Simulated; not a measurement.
SrC2:

```
Sr C
1.0
    -2.05715    2.05715    3.38300
     2.05715   -2.05715    3.38300
     2.05715    2.05715   -3.38300
Sr C
1 2
Cartesian
  0.0000 0.0000 0.0000
  0.0000 0.0000 3.9784
  0.0000 0.0000 2.7876
```

* Program: an electronic-structure code
* Task: relaxation of cell and atoms
* Functional: r2SCAN
* Dispersion: D3(BJ)
* Potentials or basis: built-in PAW
* Cutoff: 500 eV (not typed: the program's choice for these potentials)
* k mesh: 9 × 9 × 9
* Occupations: fermi-dirac, width 0.05 eV
* Spin: no spin polarisation

At the start: volume 19.09 Å³/atom.

Task: How do energy, volume and symmetry change on relaxing?

Result: It ends after 5 steps and the volume is 18.82 Å³/atom (-1.4 %); space group I4/mmm (No. 139, to 0.05 Å).

The path:
```csv
step,energy change (eV),largest force (eV/Å),volume (Å³)
1,0.0000,5.9483,57.27
2,-0.1520,0.3197,53.83
3,-0.1753,0.0417,56.67
4,-0.1755,0.0050,56.47
5,-0.1754,0.0044,56.47
```

Final structure:
```
Sr C
1.0
    -2.03975    2.03975    3.39333
     2.03975   -2.03975    3.39333
     2.03975    2.03975   -3.39333
Sr C
1 2
Direct
  0.00000 0.00000 0.00000
  0.59226 0.59226 0.00000
  0.40774 0.40774 0.00000
```

Caveat: the plane-wave basis is chosen anew once the cell has moved, so the energies of steps on either side of that aren't comparable; the PAW data sets come from PBE, with cores solved anew for the run's functional, which leaves a small shift of forces and pressure; the dispersion damping was fitted for another functional or another form of the correction.

Cost: the r2SCAN+D3(BJ) cell relaxation behind this (3 atoms in its input) needed 34 s (wall time) on 2 threads of Arm Neoverse V1, with a peak memory of 0.59 GiB. The command was `dft run input.yaml --threads 2 --pin off --max-ram 5632MiB --backend cpu --events-out ev --progress --plain --runs-dir out`. The host was shared, so the time is rough. The program was a development build.
